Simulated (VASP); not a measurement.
Wanted: the native input for a VASP 6.6.1 run.

```yaml
Task: single point
Functional: PBE
Potentials_or_basis: VASP PAW PBE potentials, release 64 (Ta_pv, C)
Cutoff: 520 eV
k_mesh: 9 × 9 × 9
Occupations: methfessel-paxton, width 0.1 eV
Spin: no spin polarisation
Dipole_correction: no
Further_INCAR_settings: ALGO = Normal; EDIFF = 1e-07; NBANDS = 14
```

The structure of TaC lies in POSCAR:

```
TaC
1.0
    0.0666900000      2.2563450000      2.2563450000
    2.2563450000      0.0666900000      2.2563450000
    2.2563450000      2.2563450000      0.0666900000
Ta C
1 1
Direct
    0.0000000000      0.0000000000      0.0000000000
    0.5000000000      0.5000000000      0.5000000000
```

The input as run:

INCAR

```
  PREC = Accurate
  ENCUT = 520
  EDIFF = 1E-7
  ISMEAR = 1
  SIGMA = 0.1
  LREAL = False
  LASPH = True
  NELM = 100
  ALGO = Normal
  ISIF = 2
  LWAVE = False
  LCHARG = False
  GGA = PE
  NBANDS = 14
```

KPOINTS

```
regular mesh
0
Gamma
  9 9 9
```

Potentials or basis: VASP PAW PBE potentials, release 64 (Ta_pv, C).

Command:

```bash
$ cat potpaw_PBE.64/Ta_pv/POTCAR potpaw_PBE.64/C/POTCAR > POTCAR
$ mpirun -np 1 vasp_std > vasp.out
```

Results of the run:

The pressure is 7.9 GPa and the band gap on the k mesh is none (metal or under the smearing width).

Wall time 23 s on 1 thread of AMD EPYC 7R13 Processor (Zen 3), on a shared host, peak memory 0.13 GiB.
